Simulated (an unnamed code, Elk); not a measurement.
# Do two all-electron codes agree on NbB2?

```
Nb B
1.0
     3.11109    0.00000    0.00000
    -1.55555    2.69429    0.00000
     0.00000    0.00000    3.34521
Nb B
1 2
Direct
  0.00000 0.00000 0.00000
  0.33333 0.66667 0.50000
  0.66667 0.33333 0.50000
```

Atom numbers follow the list: Nb1, B2, B3.

The conventional cell has a = 3.111 Å, b = 3.111 Å, c = 3.345 Å, α = 90.00°, β = 90.00°, γ = 120.00°. Nb (atom 1) is surrounded by 12 B at 2.45 Å. B (atom 2) has 3 B at 1.80 Å as nearest neighbours.

The cell is the one relaxed in the Materials Project (mp-450), not relaxed further here; entries there can be hypothetical.

Spin polarisation is left out, and whether a magnetic state lies lower isn't shown here.

Methods: DFT, PBE, all-electron LAPW, scalar-relativistic (unnamed code); DFT, PBE, all-electron APW+lo, Dirac cores, scalar-relativistic bands (Elk 11.2.3 with local patches).

For LAPW: a Γ-centred 12×12×10 k mesh, Fermi–Dirac smearing of 0.05 eV, basis error target 1 meV/atom, no spin polarisation. Elk uses a Γ-centred 11×11×9 k mesh, Fermi–Dirac smearing of 0.0816 eV, R·Kmax = 8 on the mean sphere radius, lmax = 10.

Levels are in eV from the Fermi level of each run, named by the unnamed code's filling and matched by band index.

**Question.** Give the gap or its absence and band levels at some symmetry points as each program finds them.

**Answer.** Gap: none: with an odd electron count and no spin polarisation the bands can't all be full, a metal in this set-up (spin order or a larger cell could open a gap).
| quantity | unnamed code | Elk | difference |
| --- | --- | --- | --- |
| third level below zero at L (0.500, 0.000, 0.500) | -6.153 | -6.129 | +0.024 |
| highest filled level at L (0.500, 0.000, 0.500) | -3.426 | -3.398 | +0.028 |
| lowest empty level at L (0.500, 0.000, 0.500) | 2.020 | 2.041 | +0.021 |
| third empty level at L (0.500, 0.000, 0.500) | 3.484 | 3.590 | +0.106 |
| third level below zero at Γ (0.000, 0.000, 0.000) | -4.232 | -4.204 | +0.028 |
| highest filled level at Γ (0.000, 0.000, 0.000) | -3.209 | -3.179 | +0.030 |
| lowest empty level at Γ (0.000, 0.000, 0.000) | 1.204 | 1.234 | +0.030 |
| third empty level at Γ (0.000, 0.000, 0.000) | 2.999 | 3.035 | +0.036 |
| third level below zero at K (0.333, 0.333, 0.000) | -8.407 | -8.386 | +0.021 |
| highest filled level at K (0.333, 0.333, 0.000) | -3.759 | -3.730 | +0.029 |
| lowest empty level at K (0.333, 0.333, 0.000) | 0.014 | 0.054 | +0.040 |
| third empty level at K (0.333, 0.333, 0.000) | 1.095 | 1.129 | +0.034 |

**Question.** How closely do the listed levels (all under 8 eV) agree, and where least?

**Answer.** On average within 36 meV; the largest difference is 106 meV, for the third empty level at L (0.500, 0.000, 0.500). Mesh, smearing or basis can differ between the runs, so the differences give a measure of numerical error and don't rank the programs.

Wall-clock with 3 atoms in the input: unnamed code, 32 s, on one thread (processor not recorded). Time covers all that its run computed. The unnamed code was a development build.
